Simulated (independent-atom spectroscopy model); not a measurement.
Data sheet for CaTl₃ from an independent-atom model

Density 9.845 g/cm³ (from a cell in the Crystallography Open Database); formula mass 653 g/mol; mass fractions Ca 6.1 %, Tl 93.9 %.

**Photoelectron survey.** Simulated without chemical shifts from Dirac-Slater cross sections, dipole angular factors and TPP-2M paths; analyser transmission is flat. The TPP-2M gap parameter is set to 0, which shortens the paths if the solid is an insulator. Listed are full shells bound by more than 14 eV, with kinetic energy above 150 eV and area above 1 % of the strongest (a doublet is listed only if both partners pass the cuts on binding and kinetic energy, and then whole if its stronger partner passes 1 %); Auger lines and the 2s levels of N, O and F are left out, and shallow levels are bands in real solids.

Conditions: photon energy 1253.6 eV, 60° between source and analyser.

| binding energy (eV) | assignment | relative intensity |
| --- | --- | --- |
| 25.4 | Ca 3p | 1.5 |
| 73.5 | Tl 5p3/2 | 9.1 |
| 94.6 | Tl 5p1/2 | 3.4 |
| 117.8 | Tl 4f7/2 | 100.0 |
| 122.2 | Tl 4f5/2 | 78.0 |
| 136.0 | Tl 5s | 3.7 |
| 346.2 | Ca 2p3/2 | 8.2 |
| 349.7 | Ca 2p1/2 | 4.2 |
| 385.0 | Tl 4d5/2 | 71.6 |
| 405.7 | Tl 4d3/2 | 46.7 |
| 438.4 | Ca 2s | 5.3 |
| 609.5 | Tl 4p3/2 | 27.8 |
| 720.5 | Tl 4p1/2 | 7.6 |
| 846.2 | Tl 4s | 6.5 |

**Electron mean free paths.** Computed with TPP-2M (inelastic) and free-atom Dirac partial waves (elastic, transport); the effective attenuation length for overlayers is L = λ(1 − 0.738 ω) with albedo ω = λ/(λ + λ_tr). The TPP-2M gap parameter is set to 0, which shortens the paths if the solid is an insulator. Both formulas are extrapolated above 2 keV.

TPP-2M valence count per formula unit: 11; free-electron plasmon energy 11.7 eV.

```
energy (eV)  inelastic λ (nm)  elastic (nm)  transport (nm)  albedo  attenuation length (nm)
        100             0.672         0.291            1.07   0.386                    0.481
        196             0.898         0.376            2.18   0.292                    0.705
        200             0.908         0.379            2.23   0.290                    0.714
        300              1.15         0.495            2.65   0.303                    0.893
        500              1.61         0.697            3.08   0.343                     1.20
       1000              2.65          1.02            4.73   0.359                     1.95
       1230              3.10          1.13            5.73   0.351                     2.30
       8000              14.0          3.15            55.2   0.202                     11.9
```

**X-ray fluorescence.** Simulated primary fluorescence of a thick homogeneous sample (Sherman equation, xraylib cascade cross sections); no secondary enhancement or detector response. Only a fixed set of main lines is modelled (Kα, Kβ; from Sc Lℓ, Lη, Lα, Lβ1-4,6,15, Lγ1-3; from Gd Mα and Mβ, which are rough), and Siegbahn partners within 80 eV are merged at their weighted mean. Lines under 1 keV or 0.3 % are left out.

Conditions: 30 keV photons, incidence 90°, take-off 30° from the surface.

```tsv
energy (keV)	assignment	relative intensity	depth (μm)
2.270	Tl Mα1,2	2.3	0.55
2.362	Tl Mβ	1.5	0.60
8.953	Tl Lℓ	4.2	2.9
10.172	Tl Lα2	11.1	3.8
10.268	Tl Lα1	100.0	3.9
10.994	Tl Lη	2.0	4.6
11.812	Tl Lβ6	1.9	5.3
11.931	Tl Lβ4	11.3	5.5
12.213	Tl Lβ1	92.6	5.7
12.269	Tl Lβ2,15	31.3	5.8
12.390	Tl Lβ3	13.7	5.9
14.291	Tl Lγ1	12.6	3.9
14.625	Tl Lγ2	2.2	4.1
14.738	Tl Lγ3	2.0	3.1
```

The depth is the 1/e sampling depth of each line in this geometry.

**Core-loss edges.** Calculated core-loss signals from Born partial cross sections, each subshell integrated from its own tabulated edge; fine structure, white lines and giant resonances are missing. Listed are K, p, d and f edges from 35 to 3200 eV; where a pair is split by more than 0.35 of the window only the lower edge is given, and overlap of windows is ignored.

Conditions: 100 keV beam, collection semi-angle 50 mrad, window 100 eV.

```
edge (eV)  assignment  relative intensity  cross section (b)
       74     Tl O2,3               100.0              98600
      118     Tl N6,7                31.1              30700
      346     Ca L2,3                 7.4              22000
      385     Tl N4,5                 4.4               4350
      610       Tl N3                 1.2               1160
     2389       Tl M5                0.28                275
     2957       Tl M3               0.063               62.2
```
